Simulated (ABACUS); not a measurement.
Crystal: TiPbO3.

```
Pb Ti O
1.0
     3.87955    0.00000    0.00000
     0.00000    3.87955    0.00000
     0.00000    0.00000    4.28589
Pb Ti O
1 1 3
Direct
  0.00000 0.00000 0.12359
  0.50000 0.50000 0.58251
  0.50000 0.50000 0.99578
  0.50000 0.00000 0.49416
  0.00000 0.50000 0.49416
```

The cell is a database's computed one.

```yaml
Program: ABACUS 3.10.1
Task: single point
Functional: PBE
Potentials_or_basis: PseudoDojo NC SR 0.4.1 PBE standard
Cutoff: 1361 eV
Density_cutoff: 5442 eV
Basis: DZP LCAO (the cutoffs set its grid)
k_mesh: 7 × 7 × 6
Occupations: fermi-dirac, width 0.05 eV
Spin: no spin polarisation
```

On this cell: pressure 5.2 GPa; largest force 0.498 eV/Å; band gap on the k mesh 1.88 eV, indirect (least direct gap 2.37 eV).

The same run follows on a disturbed copy (atoms moved at random, drawn with an rms of 0.05 Å):

```
CELL_PARAMETERS angstrom
3.87955 0.00000 0.00000
0.00000 3.87955 0.00000
0.00000 0.00000 4.28589
ATOMIC_POSITIONS crystal
Pb 0.00153 0.99649 0.11786
Ti 0.49936 0.50754 0.56637
O 0.51828 0.49641 0.00701
O 0.50552 0.00623 0.49219
O 0.99524 0.50552 0.49461
```

Task: What does the disturbed cell give?

Result: The energy moves by +22.7 meV/atom; pressure 2.4 GPa; largest force 1.511 eV/Å; band gap on the k mesh 1.54 eV, indirect (least direct gap 2.20 eV).

Forces on the atoms (eV/Å):
```
Pb  -0.042  0.142 -0.783
Ti   0.100 -0.160  1.500
O   -0.371  0.188 -1.353
O   -0.191 -0.148  0.340
O    0.505 -0.022  0.296
```

Stress tensor (GPa, compression positive):
```
 5.08  0.03 -0.33
 0.03  4.90 -0.25
-0.33 -0.25 -2.78
```

Caveats: the atomic orbitals were generated for these runs and aren't a published set; spin-orbit coupling is left out, which as a rule narrows the gap of such compounds by several tenths of an eV; an odd mesh through Γ misses points on the zone boundary, where band edges often lie; the basis of atomic orbitals isn't converged, which shifts pressures, moduli and gaps.

Of two timed runs behind this (PBE single point; inputs of 5 atoms), the shorter took 23 s of wall time and the longer 29 s, on 4 MPI ranks of AMD EPYC 7R43 (Zen 3). Launch command: `OMP_NUM_THREADS=1 mpirun -np 4 abacus > log`. The hosts were shared, so the times are rough.
